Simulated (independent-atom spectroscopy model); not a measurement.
# Microprobe k-ratios of Sr₃AsN

Material: Sr₃AsN, density 4.415 g/cm³ (from a DFT-relaxed cell). Simulated microprobe data: single-scattering Monte Carlo (8000 tracks, Dirac elastic cross sections, Joy-Luo stopping), k-ratios against notional pure-element standards, absorption on the way out, no fluorescence or Coster-Kronig feeding. H to Be give no line. Absorption of lines under 1 keV comes from tables that are poor there, so their k-ratios are uncertain by tens of per cent; lines near an edge of the matrix are ill-defined too.

Beam 15 keV at normal incidence, take-off angle 40°.

```
 line  mass share (%)  k-ratio  k / mass fraction  escaping fraction  mean depth (nm)
Sr Lα            74.7    0.635               0.85               0.69              400
As Lα            21.3    0.185               0.87               0.64              410
 N Kα             4.0  0.00702               0.18               0.08              440
```

Run: 0.92 s of CPU time on 1 thread of Intel(R) Xeon(R) Processor @ 2.60GHz (shared host), peak memory 0.87 GiB. The time includes the standards where they had not yet been cached.
